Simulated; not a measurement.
## Structures of Al$_{3}$GaN$_{4}$: which is lowest?

Plane-wave DFT with scalar-relativistic PAW potentials, cutoff 420 eV, Γ-centred meshes chosen by cell and gap, Gaussian smearing with energies taken to zero width. Every cell was relaxed (cell and atoms) in a run of its own, within the symmetry of its start. Functional: PBE.

Relaxed structures (starts from databases or built by putting these elements on another compound's sites):
A. P-43m, 8 atoms in the computed cell, a = 4.439 Å; sites (symmetry × multiplicity) Al -42.m × 3, Ga -43m × 1, N .3m × 4; start: database
B. Pm, 8 atoms in the computed cell, a = 5.083 Å, b = 3.151 Å, c = 5.455 Å, β = 90.0°; sites (symmetry × multiplicity) Al m × 1 + m × 1 + m × 1, Ga m × 1, N m × 1 + m × 1 + m × 1 + m × 1; start: database

Question: Rank them by energy. Could pressure change the order?

Answer:
| structure | group | E − E(lowest) (meV/atom) | V (Å³/atom) | gap on mesh (eV) |
| --- | --- | --- | --- | --- |
| B | Pm | 0.0 | 10.92 | 3.37 |
| A | P-43m | 13.5 | 10.93 | 3.30 |

B is lowest, 14 meV/atom under A. The two lowest differ in volume by under 3 %, too little for a first-order estimate of what pressure does to that pair (other pairs aren't weighed here); with rigid cells even 3 % in favour of the higher one would need about 7 GPa. Other structures may lie lower than all of these, and vibrations aren't counted.

Of two timed runs behind this (PBE cell relaxation; inputs of 8 atoms), the shorter took 7.3 s of wall time and the longer 40 s, on 2 to 4 threads of AMD EPYC 9R45 (Zen 5) or Arm Neoverse V1. Launch command of the longer: `dft run input.yaml --threads 4 --pin off --max-ram 9216MiB --backend cpu --events-out ev --progress --plain --runs-dir out`. The hosts were shared, and the program was a development build.
